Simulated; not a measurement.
# Sensitivity of the gradients in BPO4 to the input

Cell: a Materials Project structure (computed, not necessarily an observed phase).

Space group P3_121 (No. 152); a = 4.4610, c = 9.9120 Å, γ = 120.00°.

```
site  Wyckoff  site symmetry       x       y       z
   B       3a            .2.  0.4656  0.0000  0.3333
   P       3b            .2.  0.4648  0.0000  0.8333
  O7       6c              1  0.7285  0.1355  0.7189
  O8       6c              1  0.2820  0.4054  0.1098
```

One atom of each set is listed.

Reference run. All values are calculated (DFT, PBE, plane waves and PAW, scalar-relativistic, 420 eV cutoff, Γ-centred 5×5×2 k-points, Fermi–Dirac smearing 0.02 eV), not measured.

Q: The input is changed as follows: `basis.ecutwfc`: not typed → 800 eV. What happens to V_zz (10²¹ V/m²) and η?

A: 

```
site  V_zz reference  η reference  V_zz changed  η changed
   B            0.14         0.82          0.14       0.80
   P            1.49         0.58          1.49       0.58
  O7           12.92         0.28         12.95       0.28
  O8           13.02         0.27         13.05       0.27
```

The largest change of V_zz is on O7, from 12.92 to 12.95. SCF iterations: 7 and 7.

On the reference run: At this cell the PBE pressure is 10 GPa, so with PBE the cell would grow if it were relaxed. The entry's cell may itself be off. The largest force is 0.7 eV/Å, so the atoms aren't at the calculated equilibrium and relaxing them would move these values.

Run times: of two timed runs behind this (inputs of 18 atoms), the shorter needed 37 s of wall time and the longer 74 s, on one thread of Arm Neoverse N1. Launch command: `dft run input.yaml --threads 1 --pin off --max-ram 2560MiB --backend cpu --events-out ev --progress --plain --runs-dir out`. The hosts were shared with other jobs. The program was a development build.
